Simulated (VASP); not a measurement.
# CdTe: convergence, self-consistent run

CdTe, Imm2 (no. 44), 2 atoms in the cell. LDA; PAW potentials Te, Cd (LDA set). VASP 6.6.1. The cell is changed on purpose: last atom moved by 0.05 Å along z, cell strained by -1.0% along z.

Wanted: stress within 0.2 GPa.

What the run is for: stress.

POSCAR:
```
CdTe
1.0
    0.0000000000      3.2050000000      3.1729500000
    3.2050000000      0.0000000000      3.1729500000
    3.2050000000      3.2050000000      0.0000000000
Te Cd
1 1
Direct
    0.7500000000      0.7500000000      0.7500000000
    0.0078003100      0.0078003100     -0.0078003100
```

The series start from Plane-wave cutoff (eV): 360; k-point mesh: 6 × 6 × 6; Precision mode (PREC): Accurate; Electronic threshold (eV): 1e-6; Bands in all (NBANDS): 19; Electronic algorithm: ALGO=Normal; Placing of the Fermi level (EFERMI): EFERMI=MIDGAP; Support grid and gradient cutoff: ADDGRID=False GGA_COMPAT=False. Each series keeps the choices made before it, and each single choice may use up half of a tolerance.

## Plane-wave cutoff (eV)

| Plane-wave cutoff (eV) | Stress, largest deviation (GPa) | SCF iterations | Time (s) |
|---|---|---|---|
| 220 | 17.50 | 12 | 8.3 |
| 280 | 0.47 | 12 | 14 |
| 320 | 0.08 | 12 | 15 |
| 360 | 0.35 | 12 | 14 |
| 410 | 0.28 | 12 | 19 |
| 480 | 0.02 | 12 | 18 |
| 580 | 0.03 | 12 | 30 |
| 720 (reference) | 0.00 | 12 | 39 |

Chosen: 480, the loosest value from which every tighter one stays within half of the tolerance.

## k-point mesh

| k-point mesh | Stress, largest deviation (GPa) | SCF iterations | Time (s) |
|---|---|---|---|
| 2 × 2 × 2 | 4.09 | 12 | 3.0 |
| 3 × 3 × 3 | 0.97 | 12 | 4.2 |
| 4 × 4 × 4 | 0.27 | 12 | 7.7 |
| 5 × 5 × 5 | 0.08 | 12 | 11 |
| 6 × 6 × 6 | 0.02 | 12 | 18 |
| 8 × 8 × 8 | 0.00 | 12 | 35 |
| 9 × 9 × 9 | 0.00 | 12 | 47 |
| 12 × 12 × 12 (reference) | 0.00 | 12 | 100 |

Chosen: 5 × 5 × 5.

## Precision mode (PREC)

| Precision mode (PREC) | Stress, largest deviation (GPa) | SCF iterations | Time (s) |
|---|---|---|---|
| Low | 0.05 | 12 | 6.3 |
| Normal | 0.00 | 12 | 6.4 |
| Accurate (reference) | 0.00 | 12 | 11 |

Chosen: Low.

## Electronic threshold (eV)

| Electronic threshold (eV) | Stress, largest deviation (GPa) | SCF iterations | Time (s) |
|---|---|---|---|
| 0.001 | 0.15 | 9 | 4.7 |
| 0.0001 | 0.08 | 10 | 5.3 |
| 1e-5 | 0.10 | 10 | 5.4 |
| 1e-6 | 0.00 | 12 | 6.3 |
| 1e-7 | 0.00 | 13 | 6.9 |
| 1e-8 (reference) | 0.00 | 14 | 7.2 |

Chosen: 1e-6.

## Bands in all (NBANDS)

| Bands in all (NBANDS) | Stress, largest deviation (GPa) | SCF iterations | Time (s) |
|---|---|---|---|
| 10 | 0.02 | 13 | 4.0 |
| 11 | 0.02 | 12 | 4.2 |
| 13 | 0.02 | 13 | 4.8 |
| 15 | 0.01 | 12 | 5.4 |
| 19 | 0.01 | 12 | 6.3 |
| 29 (reference) | 0.00 | 12 | 9.5 |

Chosen: 10.

## Electronic algorithm

| Electronic algorithm | Stress, largest deviation (GPa) | SCF iterations | Time (s) |
|---|---|---|---|
| ALGO=Normal | 0.00 | 13 | 4.0 |
| ALGO=Fast | 0.01 | 14 | 4.3 |
| ALGO=VeryFast | 0.01 | 20 | 5.5 |
| ALGO=All ISEARCH=1 | 0.01 | 15 | 4.6 |
| ALGO=All ISEARCH=0 | 0.01 | 15 | 4.7 |
| ALGO=Damped TIME=0.4 | 0.01 | 25 | 6.0 |
| ALGO=Damped TIME=0.1 | 0.01 | 50 | 10 |

Chosen: ALGO=Normal; no other choice that stays within half of the tolerance saves 30 % of the time.

## Placing of the Fermi level (EFERMI)

| Placing of the Fermi level (EFERMI) | Stress, largest deviation (GPa) | SCF iterations | Time (s) |
|---|---|---|---|
| EFERMI=MIDGAP | 0.00 | 13 | 4.0 |
| EFERMI=LEGACY | 0.00 | 13 | 4.1 |

Chosen: EFERMI=MIDGAP.

## Support grid and gradient cutoff

| Support grid and gradient cutoff | Stress, largest deviation (GPa) | SCF iterations | Time (s) |
|---|---|---|---|
| ADDGRID=False GGA_COMPAT=False | 0.00 | 13 | 4.0 |
| ADDGRID=True GGA_COMPAT=False | 0.05 | 13 | 4.0 |
| ADDGRID=False GGA_COMPAT=True | 0.00 | 13 | 4.2 |

Chosen: ADDGRID=False GGA_COMPAT=False.

## All choices together

| Input | Stress, largest deviation (GPa) | Time (s) |
|---|---|---|
| the program's defaults (naive) | 0.45 | 1.6 |
| chosen settings | 0.03 | 4.0 |
| reference settings throughout | 0.00 | 423 |

The tolerance is met.

Values of the reference run: Stress: 0.724, -0.8471, 0, -0.8471, 0.724, 0, 0, 0, 0.8482 GPa.

## The input

INCAR:
```
SYSTEM = CdTe
GGA = CA
ISMEAR = 0
SIGMA = 0.03
LWAVE = .False.
LCHARG = .False.
ISIF = 2
PREC = Low
LASPH = .True.
LREAL = .False.
ALGO = Normal
EDIFF = 1E-6
NELM = 120
GGA_COMPAT = .False.
ENCUT = 480
EFERMI = MIDGAP
NBANDS = 10
ADDGRID = .False.
```

KPOINTS:
```
Automatic mesh
0
Gamma
  5 5 5
  0 0 0
```

Commands:
```
cat potpaw_LDA.64/Te/POTCAR potpaw_LDA.64/Cd/POTCAR > POTCAR
mpirun -np 1 vasp_std > vasp.out
```

The chosen input took VASP 6.6.1 4.0 s on 1 core (AMD EPYC 9R45 (Zen 5)), a shared host.

## An input that fails: one k point for a small cell

It runs to its end, but against the unchanged starting input it is off by 41.31 GPa in the stress.

k mesh: 6 × 6 × 6 becomes 1 × 1 × 1.

Changes against the starting input:
```
- NELM = 120
+ NELM = 78
```
